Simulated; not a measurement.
BaAg$_{2}$GeS$_{4}$: reading a single point

```
Ge Ag S Ba
1.0
    -3.38589    3.38589    3.97549
     3.38589   -3.38589    3.97549
     3.38589    3.38589   -3.97549
Ge Ag S Ba
1 2 4 1
Direct
  0.50000 0.50000 0.00000
  0.75000 0.25000 0.50000
  0.25000 0.75000 0.50000
  0.53230 0.53230 0.37660
  0.46770 0.84430 0.00000
  0.15570 0.15570 0.62340
  0.84430 0.46770 0.00000
  0.00000 0.00000 0.00000
```

Level: PBE, no spin polarisation; 420 eV; 6×6×6 Γ-centred mesh; gaussian occupations (width 0.0733 eV); the program, fixed geometry.

- Electronic structure: The gap is 0.64 eV, indirect (the least direct gap found is 1.19 eV).
- Charges: Bader charges in e: Ba +1.47, Ag +0.35, Ge +1.38, S -0.89. In the mean Ba gives up most and S takes most.
- Band edges: Within 0.7 eV of the edges, the states project mainly on S p (65 %) and Ag d (28 %) below the gap and on Ag s (41 %), S s (23 %) and S p (15 %) above it.
- Formation energy: -0.77 eV an atom against the elements' usual phases (free molecules for gases, crystals otherwise, with no correction for O₂ or N₂), so it is bound against them; other compounds may still compete. Relaxing would lower it.
- Forces: The largest is on S6 (and as large on other atoms): 0.60 eV/Å, components (-0.36, -0.36, -0.31). It makes 176° with the line to a nearest neighbour, Ge1 at 2.19 Å, pointing away from it.
- Stress: The pressure is 4.0 GPa (compression positive), so with the atoms held at these fractions the cell would first expand.

Origin: a database entry at a rescaled volume.

Timing: the run behind this (8 atoms in its input) took 2.1 min on one thread (processor not recorded). The program was a development build.
